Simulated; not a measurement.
# SrCd: properties at the relaxed cell

One table from this session's results is given with a row withheld; the runs are named, their logs left out.

Method: DFT PBEsol, scalar-relativistic, plane waves, PAW.

1 further run of the same task is left out (set aside as unsound or not needed).

### Starting point

The structure is cubic, space group Pm-3m (No. 221). Conventional cell: a = 3.980 Å, b = 3.980 Å, c = 3.980 Å, α = 90.00°, β = 90.00°, γ = 90.00°. Sr (site symmetry m-3m) has 8 Cd at 3.45 Å in its first shell of neighbours. Cd (site symmetry m-3m) is surrounded by 8 Sr at 3.45 Å.

Structure file:

```xyz
2
Lattice="3.9798 0.0000 0.0000 0.0000 3.9798 0.0000 0.0000 0.0000 3.9798" Properties=species:S:1:pos:R:3 pbc="T T T"
Sr    1.9899    1.9899    1.9899
Cd    0.0000    0.0000    0.0000
```

This cell was relaxed beforehand with the same method: volume 31.52 Å³/atom, gap on the mesh none (metal).

The first run:

File input.yaml:

```yaml
crystal:
  lattice:
    - [3.9797979433, 0.0, 0.0]
    - [0.0, 3.9797979433, 0.0]
    - [0.0, 0.0, 3.9797979433]
  atoms:
    - { symbol: Sr, position: [0.5, 0.5, 0.5] }
    - { symbol: Cd, position: [0.0, 0.0, 0.0] }
basis:
  ecutwfc: 420
kpoints:
  mp_grid: { grid: [10, 10, 10] }
  band_path:
    path:
      - [[0.0, 0.0, 0.0], [0.0, 0.5, 0.0], [0.5, 0.5, 0.0], [0.0, 0.0, 0.0], [0.5, 0.5, 0.5], [0.0, 0.5, 0.0]]
      - [[0.5, 0.5, 0.5], [0.5, 0.5, 0.0]]
    npoints: 14
hamiltonian:
  xc: pbesol
scf:
  occupations: { method: gaussian, width: 0.1 }
  n_extra_bands: 6
output:
  forces: true
  stress: true
  eigenvalues: true
  populations: true
  dos: { projected: true, de: 0.02, nscf_kmesh: { grid: [15, 15, 15] } }
  bader: true
  write_density: true
  write_potential: true
  elf: true
  volumetric_format: npy
```

Run with:

```
$ dft run input.yaml --threads 1 --pin off --max-ram 2560MiB --backend cpu --events-out ev --progress --plain --runs-dir out
```

Steps of the session up to this table: Static run: bands, density of states and charges; Volume × 0.97; The cell scaled to 1.03 of its volume; The cell scaled to 0.94 of its volume; Point at V/V0 = 1.06.

One of the session's tables, all rows but one given; the rest of the session is left out.

It belongs to the step «Fit of the equation of state». 

```
volume (Å³/atom)  energy above the lowest point (meV/atom)  pressure (GPa)
          29.627                                      10.8            1.95
          30.572                                         ?               ?
          31.518                                       0.0            0.00
          32.463                                       2.3           -0.76
          33.409                                       8.7           -1.42
```

Estimate the missing values for volume (Å³/atom) = 30.572.

Worked estimate for «energy above the lowest point (meV/atom)». A straight line through the neighbours (29.627, 10.8) and (31.518, 0.0) gives 10.8 + (0.0 − 10.8) × (30.572 − 29.627) / (31.518 − 29.627) = 5.4; a parabola fitted to 3 rows on both sides gives 2.8.

**Answer.** energy above the lowest point (meV/atom): 2.6; pressure (GPa): 0.90. In «energy above the lowest point (meV/atom)» the line misses by +2.8 and the parabola by +0.2.

Wall times with 2 atoms in the input, where recorded: PBEsol single point (5 runs), 2.7 to 16 s each on one thread of Arm Neoverse V2; PBEsol cell relaxation, 18 s on one thread of Arm Neoverse V1. The times give a sense of scale, and aren't a controlled comparison. The hosts were shared, and the program was a development build.
